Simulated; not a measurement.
PIr2:

```
Ir P
1.0
     0.00000    2.76750    2.76750
     2.76750    0.00000    2.76750
     2.76750    2.76750    0.00000
Ir P
2 1
Direct
  0.75000 0.75000 0.75000
  0.25000 0.25000 0.25000
  0.00000 0.00000 0.00000
```

Base run:

| Quantity | Value |
| --- | --- |
| Program | unnamed code |
| Functional | revPBE |
| Potentials or basis | built-in PAW |
| Cutoff | 420 eV (not typed: the program's choice for these potentials) |
| k mesh | 8 × 8 × 8 |
| Occupations | fermi-dirac, width 0.05 eV |
| Spin | no spin polarisation |

Its results: band gap on the k mesh none (metal or under the smearing width); pressure 10.7 GPa.

Q: After a change of settings the same cell gave: band gap on the k mesh none (metal or under the smearing width); pressure -0.3 GPa. Which change was it?
A. functional from revPBE to RPBE
B. functional from revPBE to PBEsol
C. functional from revPBE to BLYP

A: B.

PBEsol binds more tightly than revPBE, so the same cell stands under less pressure.

Caveats: spin-orbit coupling is left out, which moves the levels of the heavy elements; the PAW data sets come from PBE, with cores solved anew for the run's functional, which leaves a small shift of forces and pressure.

Wall-clock times with 3 atoms in the input: RPBE band structure, 2.7 s; PBEsol band structure, 2.7 s; BLYP band structure, 2.9 s; revPBE band structure, 3.8 s. They ran on 2 threads of Arm Neoverse V1. Each time covers all that its run computed. The hosts were shared, so the times are rough. The program was a development build.
